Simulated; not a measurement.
Crystal: Cu3SbS4.

```
CELL_PARAMETERS angstrom
-2.69555 2.69555 5.38165
2.69555 -2.69555 5.38165
2.69555 2.69555 -5.38165
ATOMIC_POSITIONS crystal
Sb 0.00000 0.00000 0.00000
Cu 0.50000 0.50000 0.00000
Cu 0.75000 0.25000 0.50000
Cu 0.25000 0.75000 0.50000
S 0.87469 0.38315 0.00000
S 0.12531 0.12531 0.50846
S 0.38315 0.87469 0.00000
S 0.61685 0.61685 0.49154
```

```yaml
Program: an electronic-structure code
Task: relaxation of cell and atoms
Functional: LDA
Potentials_or_basis: built-in PAW
Cutoff: "420 eV (not typed: the program's choice for these potentials)"
k_mesh: 5 × 5 × 5
Occupations: fermi-dirac, width 0.05 eV
Spin: no spin polarisation
```

At the start: volume 19.55 Å³/atom.

**Question.** How do energy, volume and symmetry change on relaxing?

**Answer.** It ends after 6 steps and the volume is 18.38 Å³/atom (-6.0 %); space group I-42m (No. 121, to 0.05 Å).

The path:
| step | energy change (eV) | largest force (eV/Å) | volume (Å³) |
| --- | --- | --- | --- |
| 1 | 0.0000 | 0.9195 | 156.41 |
| 2 | -0.2432 | 0.4902 | 151.83 |
| 3 | -0.3446 | 0.0651 | 145.45 |
| 4 | -0.3500 | 0.0106 | 147.19 |
| 5 | -0.3501 | 0.0004 | 147.07 |
| 6 | -0.3474 | 0.0007 | 147.07 |

Final structure:
```xyz
8
Lattice="-2.6425 2.6425 5.2656 2.6425 -2.6425 5.2656 2.6425 2.6425 -5.2656" Properties=species:S:1:pos:R:3 pbc="T T T"
Sb    0.0000    0.0000    0.0000
Cu    0.0000    0.0000    5.2656
Cu    0.0000    2.6425    2.6328
Cu    2.6425    0.0000    2.6328
S    -1.2243    1.2243    6.6803
S     1.4182    1.4182   -1.4147
S     1.2243   -1.2243    6.6803
S     1.2243    1.2243    3.8509
```

Caveat: the plane-wave basis is chosen anew once the cell has moved, so the energies of steps on either side of that aren't comparable; the run has no spin polarisation; the PAW data sets come from PBE, with cores solved anew for the run's functional, which leaves a small shift of forces and pressure.

Cost: the LDA cell relaxation behind this (8 atoms in its input) needed 29 s (wall time) on 4 threads of Arm Neoverse V2, with a peak memory of 0.5 GiB. Launch command: `dft run input.yaml --threads 4 --pin off --max-ram 11264MiB --backend cpu --events-out ev --progress --plain --runs-dir out`. The host was shared with other jobs. The program was a development build.
